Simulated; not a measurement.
Crystal: Fe.

```
Fe
1.0
    -1.44300    1.44300    1.44300
     1.44300   -1.44300    1.44300
     1.44300    1.44300   -1.44300
Fe
1
Direct
  0.00000 0.00000 0.00000
```

Base run:

```yaml
Program: an electronic-structure code
Functional: PBEsol
Potentials_or_basis: all-electron LAPW, scalar-relativistic
Cutoff: 303 eV (chosen from the basis error)
Basis_error_allowed: 0.001 eV/atom
k_mesh: 13 × 13 × 13
Occupations: fermi-dirac, width 0.05 eV
Spin: collinear spin, ferromagnetic start
Starting_moments: "[3.0] μB"
```

Its results: band gap on the k mesh none (metal or under the smearing width); pressure -18.1 GPa.

Question: The run is repeated on the same cell with these changes: spin from collinear spin, ferromagnetic start to no spin polarisation. What comes out?

Answer: Band gap on the k mesh none (metal or under the smearing width); pressure -35.0 GPa.

Caveats: the pressure on the cell as given is tens of GPa (some runs).

Run times: of two timed runs behind this (PBEsol single point), the shorter took 2.5 s of wall time and the longer 8.1 s, on 2 threads of Arm Neoverse V2. The hosts were shared with other jobs. The program was a development build.
